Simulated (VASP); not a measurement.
A run of VASP 6.6.1 is set up as follows.

Contents of INCAR:

```
  PREC = Accurate
  ENCUT = 600
  EDIFF = 1E-6
  ISMEAR = 1
  SIGMA = 0.1
  LREAL = F
  LASPH = T
  NELM = 80
  ALGO = Normal
  ISIF = 3
  LWAVE = F
  LCHARG = F
  GGA = PS
  IBRION = 2
  NSW = 90
  EDIFFG = -0.01
  KPAR = 4
```

KPOINTS

```
regular mesh
0
Gamma
  8 8 8
```

File POSCAR:

```
InBi
1.0
    4.9589000000      0.0000000000      0.0000000000
    0.0000000000      4.9589000000      0.0000000000
    0.0000000000      0.0000000000      4.8396000000
In Bi
2 2
Direct
    0.0000000000      0.0000000000      0.0000000000
    0.5000000000      0.5000000000      0.0000000000
    0.0000000000      0.5000000000      0.3918000000
    0.5000000000      0.0000000000      0.6082000000
```

Potentials or basis: VASP PAW PBE potentials, release 64 (In_d, Bi_d).

Command:

```bash
$ cat potpaw_PBE.64/In_d/POTCAR potpaw_PBE.64/Bi_d/POTCAR > POTCAR
$ mpirun -np 4 vasp_std > vasp.out
```

(1) Estimate the band gap on the k mesh.

(2) Predict the relaxed volume.

(3) Predict the space group after relaxing (to 0.05 Å).

(4) What does it give for the relaxed cell?

Results:

(1) none (metal or under the smearing width).

(2) 29.21 Å³/atom.

(3) P4/nmm (No. 129).

(4) a = 4.898 Å, b = 4.898 Å, c = 4.871 Å, α = 90.00°, β = 90.00°, γ = 90.00°.

Caveat: the PAW data sets were made with another functional, which shifts forces and pressure a little; spin-orbit coupling is left out, which moves the levels of the heavy elements.

The PBEsol cell relaxation behind this (4 atoms in its input) took 8.8 min (wall time) on 4 MPI ranks of Intel Xeon Platinum 8259CL (Skylake/Cascade Lake). The host was shared with other jobs.
